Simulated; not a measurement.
Zn: the effect of target pressure

Crystal: Zn.

```
Zn
1.0
     2.67000    0.00000    0.00000
    -1.33500    2.31229    0.00000
     0.00000    0.00000    4.96600
Zn
2
Direct
  0.66667 0.33333 0.75000
  0.33333 0.66667 0.25000
```

Alike in all runs:

| Item | Value |
| --- | --- |
| Program | unnamed code |
| Task | relaxation of cell and atoms |
| Functional | PBEsol |
| Potentials or basis | built-in PAW |
| Cutoff | 420 eV (not typed: the program's choice for these potentials) |
| k mesh | 11 × 11 × 6 |
| Occupations | fermi-dirac, width 0.05 eV |
| Spin | no spin polarisation |

Each run relaxes the cell or the atoms first.

```tsv
target pressure	relaxed volume (Å³/atom)
0 GPa	14.03
2 GPa	13.67
5 GPa	13.31
10 GPa	12.80
20 GPa	12.04
30 GPa	?
```

**Question.** What does the run with target pressure 30 GPa give?

**Answer.** Relaxed volume 11.46 Å³/atom.

Worked out: In Murnaghan's law V^(-B') rises as a straight line in P. The other rows fit best with B' = 5.3, V0 = 14.00 Å³/atom and B0 = 87 GPa, which gives 11.50 Å³/atom at 30 GPa, against the run's 11.46.

Caveats: the plane-wave basis is chosen anew once the cell has moved, so the energies of steps on either side of that aren't comparable; the PAW data sets come from PBE, with cores solved anew for the run's functional, which leaves a small shift of forces and pressure; the volume moved by over 15 % (some runs).

Cost: 6 timed runs behind this (PBEsol cell relaxation; inputs of 2 atoms) took 9.5 to 14 s of wall time each (median 10 s), on 2 threads of Arm Neoverse V2. Launch command: `dft run input.yaml --threads 2 --pin off --max-ram 5632MiB --backend cpu --events-out ev --progress --plain --runs-dir out`. The hosts were shared, and the program was a development build.
